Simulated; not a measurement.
# SO2 with vanadium replacing S: gradients before and after relaxing the atoms

Start: a supercell of SO2 (space group Aea2) built from a COD entry, with all atoms left at the host's positions.

Space group C2 (No. 5); a = 11.8800, b = 12.2800, c = 12.1400 Å.

| site | Wyckoff | site symmetry | x | y | z |
| --- | --- | --- | --- | --- | --- |
| V | 2a | 2 | 0.0000 | 0.0000 | 0.0000 |
| S2 | 4c | 1 | 0.7500 | 0.7500 | 0.0000 |
| S4 | 2a | 2 | 0.0000 | 0.5000 | 0.0000 |
| S5 | 2b | 2 | 0.0000 | 0.0000 | 0.5000 |
| S6 | 4c | 1 | 0.7500 | 0.7500 | 0.5000 |
| S8 | 2b | 2 | 0.0000 | 0.5000 | 0.5000 |
| S9 | 4c | 1 | 0.0000 | 0.7500 | 0.7500 |
| S10 | 4c | 1 | 0.7500 | 0.5000 | 0.7500 |
| S11 | 4c | 1 | 0.2500 | 0.5000 | 0.7500 |
| S12 | 4c | 1 | 0.0000 | 0.2500 | 0.7500 |
| O17 | 4c | 1 | 0.8250 | 0.6910 | 0.9300 |
| O18 | 4c | 1 | 0.5750 | 0.4410 | 0.9300 |
| O19 | 4c | 1 | 0.0750 | 0.4410 | 0.9300 |
| O20 | 4c | 1 | 0.8250 | 0.1910 | 0.9300 |
| O21 | 4c | 1 | 0.8250 | 0.6910 | 0.4300 |
| O22 | 4c | 1 | 0.5750 | 0.4410 | 0.4300 |
| O23 | 4c | 1 | 0.0750 | 0.4410 | 0.4300 |
| O24 | 4c | 1 | 0.8250 | 0.1910 | 0.4300 |
| O33 | 4c | 1 | 0.0750 | 0.6910 | 0.8200 |
| O34 | 4c | 1 | 0.8250 | 0.4410 | 0.8200 |
| O35 | 4c | 1 | 0.3250 | 0.4410 | 0.8200 |
| O36 | 4c | 1 | 0.0750 | 0.1910 | 0.8200 |
| O37 | 4c | 1 | 0.0750 | 0.6910 | 0.3200 |
| O38 | 4c | 1 | 0.8250 | 0.4410 | 0.3200 |
| O39 | 4c | 1 | 0.3250 | 0.4410 | 0.3200 |
| O40 | 4c | 1 | 0.0750 | 0.1910 | 0.3200 |

One atom of each set is listed; the run and its k-mesh use a cell of 48 atoms with edges of 12.14, 8.54, 8.54 Å.

Computed with an electronic-structure code: DFT, PBE, plane waves and PAW, scalar-relativistic, 420 eV cutoff, Γ-centred 2×2×2 k-points, Fermi–Dirac smearing 0.01 eV, cell charge +1.

The largest force at the start is 17 eV/Å. Relaxing the ions at fixed cell moves them by 1.027 Å at most (atom 1, V) and 0.368 Å rms.

```csv
site,moved (Å),first shell before,first shell after,V_zz before (10²¹ V/m²),η before
V,1.027,"2 O at 1.43 Å, angle 119°",4 O at 1.60–2.02 Å,-27.6,0.37
S2,0.282,"2 O at 1.43 Å, angle 119°","2 O at 1.44–1.50 Å, angle 115°",-15.93,0.76
S4,0.068,"2 O at 1.43 Å, angle 119°","2 O at 1.46 Å, angle 117°",-15.79,0.77
S12,0.398,"2 O at 1.43 Å, angle 119°","2 O at 1.46 Å, angle 116°",-16.07,0.77
O17,0.375,1 S at 1.43 Å,1 S at 1.44 Å,-10.50,0.25
O18,0.909,1 V at 1.43 Å,1 V at 1.60 Å,-8.59,0.49
O20,0.612,1 S at 1.43 Å,"1 S at 1.50 Å, 1 V at 2.02 Å, angle 142°",-9.74,0.09
O35,0.360,1 S at 1.43 Å,1 S at 1.46 Å,-9.73,0.01
O36,0.501,1 S at 1.43 Å,1 S at 1.46 Å,-9.74,0.11
O40,0.091,1 S at 1.43 Å,1 S at 1.46 Å,-10.54,0.24
```

Task: How do the gradients change?

Result: 

| site | V_zz after | η after | change of V_zz |
| --- | --- | --- | --- |
| V | -10.51 | 0.56 | +17.10 |
| S2 | -17.53 | 0.42 | -1.60 |
| S4 | -15.26 | 0.64 | +0.53 |
| S12 | -16.04 | 0.61 | +0.03 |
| O17 | -11.41 | 0.22 | -0.91 |
| O18 | -6.68 | 0.78 | +1.91 |
| O20 | -10.00 | 0.72 | -0.26 |
| O35 | -10.94 | 0.08 | -1.21 |
| O36 | -10.68 | 0.08 | -0.94 |
| O40 | -10.84 | 0.07 | -0.30 |

The largest change of V_zz is on V, from -27.6 to -10.51. In per cent, |V_zz| changes by -62 on V, -3 to +10 on S, -22 to +12 on O (all sites that start above 0.5). Where |V_zz| stays above 0.1, η moves most on O20, from 0.09 to 0.72. The table leaves out 16 of the 26 sites, with |V_zz| up to 15.79; their tensors move by 4.88 at most along any direction. The statements above cover all sites. The host's own positions weren't relaxed first, so part of the change far from the defect can be the host's relaxation.

The defect repeats with the cell of 48 atoms, so it feels its images: sites between two images don't show the values beside a lone defect, and zeros or small values of η there can come from the images' arrangement. O and S carry a gradient in the pure host already, so the values there aren't the defect's effect alone. A uniform background compensates the cell's charge.
Before: Forces reach 2.1 eV/Å even beyond 5.5 Å from the defect, so the host's positions may themselves be off equilibrium. The cell keeps the host's lattice, where the PBE pressure is 7 GPa (in a charged cell this depends on the convention for the mean potential). The neighbours have not yet relaxed around the defect (largest force 17 eV/Å), so the values at and beside it are those of a strained start, not of the defect in a real crystal.
After: The relaxation keeps the site symmetry 2 of the start, so the impurity can move only along its axis; a start off the site could end lower.

Cost: of two timed runs behind this (inputs of 48 atoms), the shorter needed 2.3 min of wall time and the longer 28 min, on one thread of Arm Neoverse V1. Launch command: `dft run input.yaml --threads 1 --pin off --max-ram 3072MiB --backend cpu --events-out ev --progress --plain --runs-dir out`. The machines were shared, so the times are rough. The program was a development build.
